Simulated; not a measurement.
GdIn3:

```
CELL_PARAMETERS angstrom
4.63934 0.00000 0.00000
0.00000 4.63934 0.00000
0.00000 0.00000 4.63934
ATOMIC_POSITIONS crystal
Gd 0.00000 0.00000 0.00000
In 0.50000 0.50000 0.00000
In 0.00000 0.50000 0.50000
In 0.50000 0.00000 0.50000
```

The cell comes from a database or a generator and needn't be the stable form of this composition.

Base run:

- Program: an electronic-structure code
- Functional: LDA
- Potentials or basis: all-electron LAPW, scalar-relativistic
- Cutoff: 170 eV
- Density cutoff: 679 eV
- Basis error allowed: 0.002 eV/atom
- k mesh: 6 × 6 × 6
- Occupations: fermi-dirac, width 0.05 eV
- Spin: collinear spin, ferromagnetic start
- Starting moments: [7.0, 0.0, 0.0, 0.0] μB

Its results: pressure -4.2 GPa; net moment 7.00 μB per cell; site moments Gd +7.01; In -0.01 μB.

The run is repeated on the same cell with these changes: functional from LDA to r2SCAN. What comes out?

Pressure -0.2 GPa; net moment 7.06 μB per cell; site moments Gd +7.16; In -0.04 μB.

Caveats: an open f shell can end in a state above the lowest.

Not every run made on this cell is shown here.

Wall-clock times with 4 atoms in the input: LDA band structure, 81 s; r2SCAN band structure, 2.4 min. They ran on 4 threads of Intel Xeon at 2.5 GHz (Skylake/Cascade Lake). This isn't a like-for-like benchmark. The hosts were shared, and the program was a development build.
